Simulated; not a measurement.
Crystal: TiSeS.

```
Se Ti S
1.0
     3.48827    0.00000    0.00000
    -1.74413    3.02093    0.00000
     0.00000    0.00000    6.18189
Se Ti S
1 1 1
Cartesian
  1.7441 1.0070 1.5035
  0.0000 2.0140 6.0952
  0.0000 0.0000 4.7651
```

The cell comes from a database or a generator and needn't be the stable form of this composition.

Below is the output of the program for this cell. Logs are shortened: lines on timing, memory, paths and dates and some standing lists are left out, and cuts for length are marked.

```text
Warning: RAYON_NUM_THREADS=2 ignored (pool sized by the plan → 2); use --threads N
LAPW: plane waves up to 8.018 Å⁻¹, error target 2.0e-3 eV per atom; small_component_spin mean_spin; S in spheres of 1.120 Å, 14 of its electrons in bands, Dirac shells []; Ti in spheres of 1.293 Å, 12 of its electrons in bands, Dirac shells []; Se in spheres of 1.273 Å, 24 of its electrons in bands, Dirac shells [] (how accurate: hamiltonian.pseudopotentials.lapw.basis_error, Limitations)
Engine: dft, aarch64-unknown-linux-gnu
Pseudopotentials: kind: all_electron
Pseudopotential: Se, LAPW, valence charge 24, lapw/all_electron/scalar/gaussian/Se, Koelling and Harmon's equation, gaussian nucleus
Pseudopotential: Ti, LAPW, valence charge 12, lapw/all_electron/scalar/gaussian/Ti, Koelling and Harmon's equation, gaussian nucleus
Pseudopotential: S, LAPW, valence charge 14, lapw/all_electron/scalar/gaussian/S, Koelling and Harmon's equation, gaussian nucleus
Functional definition: PBEsol
  exchange = pbesol_x
  correlation = pbesol_c
Crystal: 3 atoms, lattice volume = 65.144 Å³
Basis set: ecut = 244.9377327845448 eV, 561 PW (Γ), exchange–correlation at level 2
Bands: 30, of which v1, the nominal top of the filled ones, is band 25 counted from 1 (24 counted from 0)
Symmetry: 6 space group operations
Space group: P3m1 (ITA 156), of the structure as read, at distance tolerance 4.0e-5 Å
k-points: 50 of 405 (time reversal used)
Non-local potential: Se, projectors of the file, none
Non-local potential: Ti, projectors of the file, none
Non-local potential: S, projectors of the file, none
Initial density: superposition of atomic densities (chi_scale 0.1, normalization cell, long waves kept (reshape's long-wave potential 0.12 eV rms))
Initial wavefunctions: plane waves of lowest kinetic energy (no species holds an atomic orbital)
Functional: x = pbesol(κ = 0.804, μ = 0.12345679012345678), c = pbesol(β = 0.046)
[... 12 lines left out ...]
SCF iter   8: F=-100137.626259 eV  HF=-100137.626259 eV  |F-HF|=5.44e-8  |Δ(HF+E_count)|=   4.84e-7  Δρ=1.43e-5  dr2=8.44e-8  ethr=7.93e-9  ⟨swp⟩=3.0  Hψ=4413  notcnv=0
SCF 1 converged in 8 iterations: F = -100137.626259 eV  dr2 = 8.44e-8
NSCF: frozen V_eff on 43 k-points
SCF converged after 8 iterations
Free energy (F): -100137.626259 eV
Harris-Foulkes:  -100137.626259 eV  (|F-HF|=5.44e-8)
Internal energy: -100137.621380 eV  (E = F + TS)
E sigma→0 (E₀):  -100137.623819 eV
Entropy (-TS):   -0.004879 eV (-1.626 meV/atom)
Fermi energy:    8.455510 eV
--- Per-component energies (eV) ---
  E_band       = -3055.087094
  E_kinetic    = 101959.749589
  E_xc         = -4151.505647
  E_electrostatic = -197945.865322  (all electrons and nuclei)
  E_smearing   = -0.004879  (= −TS)
  E_closure    = 0.000000  (closes the sum)
  E_atoms      = -100118.485375  (free atoms, spherical and without spin; not in F)
  Σ components = -100137.626259   (vs F -100137.626259, Δ=0.00e0)
  Basis errors (estimates in eV, not in F): energy 6.7e-4 per atom: plane waves 5.8e-4 (3.4e-4 summed), levels above the bands 1.6e-48, relativity 6.8e-8, radial functions 9.3e-5, core shells 6.3e-7; eigenvalues (radial functions only) 2.7e-6; not estimated: angular momenta, meshes, grids; target (lapw.basis_error) 2.0e-3; muffin-tin radii S 1.120 Å, Ti 1.293 Å, Se 1.273 Å
--- Forces (eV/Å), atoms counted from 1 ---
  atom   1  Se     0.00000000    -0.00000000     0.03305540
  atom   2  Ti     0.00000000    -0.00000000    -0.15303905
  atom   3  S      0.00000000     0.00000000     0.11998315
  max |Σ_I F_I| component: 5.00e-7 eV/Å
--- Stress (GPa, compression-positive) ---
       -3.558744       0.000000      -0.000000
        0.000000      -3.558744      -0.000000
       -0.000000      -0.000000      -1.142758
  P = ⅓ Tr σ = -2.7534 GPa (-27.534 kbar)
--- Band table (eV; the first three rows and the last of 50) ---
  k-point 0: bands = ["-198.6398", "-196.4614", "-141.5154", "-141.5154", "-141.5125", "-138.3176", "-138.3176", "-138.2788", "-48.9574", "-38.7596", "-38.7596", "-38.7326", "-38.7326", "-38.7197", "-25.2924", "-25.2703", "-25.2703", "-5.3364", "-3.9706", "3.3125", "5.6819", "5.6819", "7.9869", "8.7732", "8.7732", "8.8491", "8.8491", "9.3382", "11.9555", "11.9555"]
  k-point 1: bands = ["-198.6398", "-196.4614", "-141.5154", "-141.5154", "-141.5125", "-138.3176", "-138.3176", "-138.2788", "-48.9574", "-38.7596", "-38.7596", "-38.7326", "-38.7326", "-38.7197", "-25.2924", "-25.2703", "-25.2703", "-5.2808", "-4.0651", "3.5831", "5.6882", "5.6882", "7.3536", "8.7412", "8.7412", "8.8469", "8.8469", "9.5520", "12.0111", "12.0111"]
  k-point 2: bands = ["-198.6398", "-196.4614", "-141.5154", "-141.5154", "-141.5125", "-138.3176", "-138.3176", "-138.2788", "-48.9574", "-38.7596", "-38.7596", "-38.7326", "-38.7326", "-38.7198", "-25.2925", "-25.2703", "-25.2703", "-5.1703", "-4.2363", "4.1843", "5.6986", "5.6986", "6.3730", "8.6918", "8.6918", "8.8420", "8.8420", "9.7183", "12.1013", "12.1013"]
  k-point 49: bands = ["-198.6398", "-196.4614", "-141.5154", "-141.5154", "-141.5125", "-138.3176", "-138.3176", "-138.2788", "-48.9473", "-38.7583", "-38.7583", "-38.7332", "-38.7328", "-38.7186", "-25.3455", "-25.3419", "-25.2676", "-3.6465", "-3.5601", "4.0730", "4.2685", "4.4385", "5.5616", "6.1877", "6.2247", "9.4595", "9.7546", "9.8633", "11.5227", "11.9543"]
```

**Question.** What input gives this log?

**Answer.** Band structure with PBEsol, no spin polarisation. The files as run (others can give the same):

input.yaml
```yaml
crystal:
  lattice:
    - [3.4882679803, 0.0, 0.0]
    - [-1.7441339901, 3.0209286861, 0.0]
    - [0.0, 0.0, 6.18189375]
  atoms:
    - { symbol: Se, position: [0.6666666667, 0.3333333333, 0.24321068] }
    - { symbol: Ti, position: [0.3333333333, 0.6666666667, 0.9859768] }
    - { symbol: S, position: [0.0, 0.0, 0.77081351] }
kpoints:
  mp_grid: { grid: [9, 9, 5] }
  band_path:
    path:
      - [0.0, 0.0, 0.0]
      - [0.5, 0.0, 0.0]
      - [0.3333333333, 0.3333333333, 0.0]
      - [0.0, 0.0, 0.0]
      - [0.0, 0.0, 0.5]
      - [0.5, 0.0, 0.5]
      - [0.3333333333, 0.3333333333, 0.5]
      - [0.0, 0.0, 0.5]
    npoints: 6
scf:
  occupations: { method: fermi_dirac, width: 0.05 }
hamiltonian:
  xc: pbesol
  pseudopotentials: { kind: all_electron, lapw: { basis_error: 0.002 } }
output:
  forces: true
  stress: true
  eigenvalues: true
```

Potentials or basis: all-electron LAPW, scalar-relativistic.
Launch:
```sh
$ dft run input.yaml --threads 2 --pin off --max-ram 8192MiB --backend cpu --events-out ev --progress --plain --runs-dir out
```

Caveat: this functional lacks dispersion, which binds the layers, so the pressure and a relaxed spacing across them are unreliable.

Cost: the PBEsol band structure behind this (3 atoms in its input) took 19 s of wall time on 2 threads of Arm Neoverse V1, with a peak memory of 0.39 GiB. The host was shared, and the program was a development build.
